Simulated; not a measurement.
Crystal: CuO (Tenorite).

```xyz
4
Lattice="2.3447 -1.7134 0.0000 2.3447 1.7134 0.0000 -0.8606 0.0000 5.0594" Properties=species:S:1:pos:R:3 pbc="T T T"
Cu    0.7420   -0.8457    2.5297
Cu    1.1723    0.8457    0.0000
O     1.6421    0.2841    3.8133
O     2.0724   -0.2841    1.2836
```

Base run:

- Program: an electronic-structure code
- Functional: r2SCAN
- Potentials or basis: built-in PAW
- Cutoff: 500 eV
- Density cutoff: 2000 eV
- k mesh: 10 × 10 × 5
- Occupations: fermi-dirac, width 0.05 eV
- Spin: no spin polarisation

Its results: band gap on the k mesh none (metal or under the smearing width); pressure -1.3 GPa; largest force 0.735 eV/Å.

Task: The run is repeated on the same cell with these changes: functional from r2SCAN to LDA; cutoff from 500 eV to 420 eV; density cutoff from 2000 eV to 1680 eV. What comes out?

Result: Band gap on the k mesh none (metal or under the smearing width); pressure -9.6 GPa; largest force 0.790 eV/Å.

Caveats: the run has no spin polarisation; semilocal functionals often make such compounds metallic where correlation or magnetic order opens a gap, which also shifts bond lengths; the PAW data sets come from PBE, with cores solved anew for the run's functional, which leaves a small shift of forces and pressure.

Not every run made on this cell is shown here.

Wall times with 4 atoms in the input: LDA band structure, 20 s on one thread of Intel Xeon at 2.3 GHz; r2SCAN band structure, 26 s on 2 threads of AMD EPYC 7R13 (Zen 3). The times give a sense of scale, and aren't a controlled comparison. The hosts were shared, so the times are rough. The program was a development build.
